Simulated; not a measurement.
# ZnAg: convergence with smearing width

The system is ZnAg.

```
CELL_PARAMETERS angstrom
3.15600 0.00000 0.00000
0.00000 3.15600 0.00000
0.00000 0.00000 3.15600
ATOMIC_POSITIONS crystal
Ag 0.99086 0.00157 0.01541
Zn 0.51026 0.50620 0.49614
```

The cell isn't the ideal one: atoms moved at random, drawn with an rms of 0.05 Å.

```yaml
Program: an electronic-structure code
Task: convergence study
Functional: r2SCAN
Potentials_or_basis: built-in PAW
Cutoff: "500 eV (not typed: the program's choice for these potentials)"
k_mesh: 6 × 6 × 6
Occupations: fermi-dirac, width 0.3 eV
Spin: no spin polarisation
```

These are the settings of the first run; the series varies smearing width, with any setting tied to it.

Hardware: 2 threads of Intel(R) Xeon(R) Processor @ 2.50GHz (Skylake/Cascade Lake) (shared host).

```tsv
smearing width	energy less the tightest run, at zero smearing (meV/atom)	pressure (GPa)	largest force (eV/Å)	SCF cycles	CPU time (s)	peak memory (GiB)
0.3 eV	-10.34	-0.61	0.295	7	26	0.47
0.2 eV	-4.51	-0.68	0.292	7	25	0.47
0.15 eV	-2.28	-0.69	0.288	7	26	0.47
0.1 eV	-0.94	-0.68	0.284	7	26	0.47
0.05 eV	-0.16	-0.67	0.284	7	27	0.47
0.025 eV	0.01	-0.63	0.288	7	26	0.46
0.01 eV	-0.03	-0.55	0.292	7	26	0.46
0.005 eV	0.00	-0.55	0.292	7	26	0.46
```

Against the tightest run, the energy stays within 1 meV/atom from 0.1 eV on; the pressure stays within 0.1 GPa from 0.025 eV on; the largest force stays within 0.005 eV/Å from 0.025 eV on. Narrower smearing needs a denser k mesh, so at a fixed mesh the narrowest width isn't the most accurate. The tightest run that finished is the yardstick and may itself not be fully converged.

Caveat, for the tightest run too: the PAW data sets come from PBE, with cores solved anew for the run's functional, which leaves a small shift of forces and pressure.
